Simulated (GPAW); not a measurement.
Crystal: SbAs.

```
CELL_PARAMETERS angstrom
2.03271 1.17359 3.71659
-2.03271 1.17359 3.71659
0.00000 -2.34718 3.71659
ATOMIC_POSITIONS crystal
Sb 0.77090 0.77090 0.77090
As 0.22910 0.22910 0.22910
```

The cell is a database's computed one.

Base run:

```yaml
Program: GPAW 26.7.0
Functional: PBEsol
Potentials_or_basis: PAW data sets generated in the run's folder for this functional
Cutoff: 600 eV
Basis: pw
k_mesh: 8 × 8 × 8
Occupations: fermi-dirac, width 0.05 eV
Spin: no spin polarisation
```

Its results: pressure -1.9 GPa; largest force 0.099 eV/Å.

Task: The run is repeated on the same cell with these changes: functional from PBEsol to BLYP. What comes out?

Result: Pressure 5.3 GPa; largest force 0.153 eV/Å.

BLYP binds less tightly than PBEsol, so the same cell stands under more pressure.

Not every run made on this cell is shown here.

Wall times with 2 atoms in the input: BLYP band structure, 81 s; PBEsol band structure, 82 s. They ran on one thread of Arm Neoverse V1. The times give a sense of scale, and aren't a controlled comparison. The hosts were shared, so the times are rough.
